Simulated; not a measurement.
The system is CsTiS2.

```xyz
4
Lattice="1.8651 1.0768 7.9648 -1.8651 1.0768 7.9648 0.0000 -2.1536 7.9648" Properties=species:S:1:pos:R:3 pbc="T T T"
Cs    0.0000    0.0000   19.9078
Ti    0.0000    0.0000    0.0592
S     0.0000    0.0000    9.3624
S     0.0000    0.0000   14.6362
```

The cell comes from a database or a generator and needn't be the stable form of this composition.

Base run:

- Program: an electronic-structure code
- Functional: PBE
- Potentials or basis: all-electron LAPW, scalar-relativistic
- Cutoff: 210 eV (chosen from the basis error)
- Basis error allowed: 0.002 eV/atom
- k mesh: 8 × 8 × 8
- Occupations: gaussian, width 0.02 eV
- Spin: no spin polarisation

Its results: band gap on the k mesh none (metal or under the smearing width); pressure -1.0 GPa; largest force 0.060 eV/Å.

**Question.** The run is repeated on the same cell with these changes: functional from PBE to PBEsol; occupations from gaussian, width 0.02 eV to gaussian, width 0.1 eV. What comes out?

**Answer.** Band gap on the k mesh none (metal or under the smearing width); pressure -4.0 GPa; largest force 0.054 eV/Å.

Wall times with 4 atoms in the input: PBEsol single point, 50 s; PBE single point, 50 s. They ran on 2 threads of Arm Neoverse V2. Each time covers all that its run computed. The hosts were shared, so the times are rough. The program was a development build.
